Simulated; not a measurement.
## CdS (Greenockite): the effect of functional

The system is CdS (Greenockite).

```
Cd S
1.0
     4.15000    0.00000    0.00000
    -2.07500    3.59401    0.00000
     0.00000    0.00000    6.73700
Cd S
2 2
Cartesian
  2.0750 1.1980 3.3685
  0.0000 2.3960 0.0000
  2.0750 1.1980 5.8949
  0.0000 2.3960 2.5264
```

Alike in all runs:

```yaml
Program: an electronic-structure code
Task: band structure
Potentials_or_basis: all-electron LAPW, scalar-relativistic
Cutoff: 227 eV (chosen from the basis error)
Basis_error_allowed: 0.002 eV/atom
k_mesh: 7 × 7 × 4
Occupations: fermi-dirac, width 0.05 eV
Spin: no spin polarisation
```

| functional | gap on the mesh (eV) | pressure (GPa) | largest force (eV/Å) |
| --- | --- | --- | --- |
| PBEsol | ? | ? | ? |
| LDA | 0.91 | -3.1 | 0.06 |
| r2SCAN | 1.66 | 0.7 | 0.07 |

Task: What does the run with functional PBEsol give?

Result: gap on the mesh 1.06 eV; pressure -1.0 GPa; largest force 0.07 eV/Å.

Wall time of the runs with 4 atoms in the input: LDA band structure, 17 s; PBEsol band structure, 17 s; r2SCAN band structure, 18 s. They ran on 2 threads of Intel Xeon at 2.6 GHz (Ice Lake). Each time covers all that its run computed. The hosts were shared with other jobs. The program was a development build.
